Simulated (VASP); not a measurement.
# LuSb under changes of volume

One of the cells (28.637 Å³/atom); the others are scaled copies at fixed shape and fractional positions:

```xyz
2
Lattice="0.0000 3.0595 3.0595 3.0595 0.0000 3.0595 3.0595 3.0595 0.0000" Properties=species:S:1:pos:R:3 pbc="T T T"
Lu    0.0000    0.0000    0.0000
Sb    3.0595    3.0595    3.0595
```

The cell is a database's computed one.

- Program: VASP 6.6.1
- Functional: PBE
- Potentials or basis: VASP PAW PBE potentials, release 64 (Lu, Sb)
- Cutoff: 520 eV
- k mesh: 8 × 8 × 8
- Occupations: fermi-dirac, width 0.05 eV
- Spin: no spin polarisation

```tsv
volume (Å³/atom)	energy over the lowest point (meV/atom)	pressure (GPa)
26.391	30.44	5.2
26.953	15.03	3.5
27.514	5.15	2.0
28.637	0.00	-0.6
29.199	?	?
29.760	11.44	-2.7
```

What does the run at 29.199 Å³/atom give?

Energy over the lowest point 3.85 meV/atom; pressure -1.7 GPa.

Worked out: A Birch-Murnaghan fit of order 3 (a polynomial in V^(-2/3)) to the other rows has its minimum at 28.39 Å³/atom with B0 = V·E''(V) = 62 GPa and B' = 3.8. It gives 3.84 meV/atom at 29.199 Å³/atom, against the run's 3.85, and -dE/dV = -1.7 GPa, against -1.7.

Energies are extrapolated to zero smearing.

Cost: 6 timed runs behind this (PBE equation of state; inputs of 2 atoms) took 49 to 95 s of wall time each (median 62 s), on one MPI rank of AMD EPYC 7R43 (Zen 3). Launch command: `mpirun -np 1 vasp_std > vasp.out`. The hosts were shared with other jobs.
